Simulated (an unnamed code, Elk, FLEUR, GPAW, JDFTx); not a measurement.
# Fitting the LDA energy curve of Ta

```
Ta
1.0
    -1.65128    1.65128    1.65128
     1.65128   -1.65128    1.65128
     1.65128    1.65128   -1.65128
Ta
1
Direct
  0.00000 0.00000 0.00000
```

The cell was scaled at fixed shape and fractions and run with JDFTx, PseudoDojo-SR-LDA-0.4.1-standard with smoothed tails, cutoff 789 eV; LDA, k mesh 11 × 11 × 11 on the cell of 1 atom, fermi-dirac occupations of 0.05 eV, no spin polarisation, no spin-orbit coupling. Energies are those that the program minimises, any entropy of the smearing included. For a metal such a mesh isn't converged to the digits shown.

```tsv
V (Å³/atom)	energy over the lowest row (meV/atom)
16.9297	0.00
17.2899	?
17.6501	11.08
18.0104	30.81
18.3706	58.68
18.7308	93.79
19.0910	135.39
```

Question: Fit the third-order Birch-Murnaghan form, give V0, B0 and B′, and predict the energy left open.

Answer: With y = (V0/V)^(2/3), E = E0 + (9 V0 B0/16) [(y - 1)³ B′ + (y - 1)² (6 - 4y)]. Least squares through the rows shown give V0 = 17.0933 Å³/atom, E0 = -1.14 meV, B0 = 228.5 GPa (1 eV/Å³ = 160.218 GPa) and B′ = 4.39, with a largest miss of 0.05 meV. At V = 17.2899 the form with these constants gives 0.44 meV; the run gave 0.45 meV an atom. Other set-ups at this level, from all their volumes (Å³/atom, GPa): Elk, all-electron APW+lo, large basis: V0 17.197, B0 226.6; FLEUR, all-electron, FLAPW: V0 17.188, B0 228.5; GPAW, PAW data sets generated for this functional: V0 17.201, B0 227.6; the unnamed code, all-electron LAPW, scalar-relativistic: V0 17.196, B0 226.3. Measured modulus: 194 GPa (arxiv:1910.08312), so the fit lies +17.8 % from it. The runs are for a static lattice.

Wall times, where recorded: LDA equation of state in the unnamed code, 37 s on one thread of Intel Xeon Platinum 8488C (Sapphire Rapids). Each time covers all that its run computed. The hosts were shared with other jobs. The unnamed code was a development build.
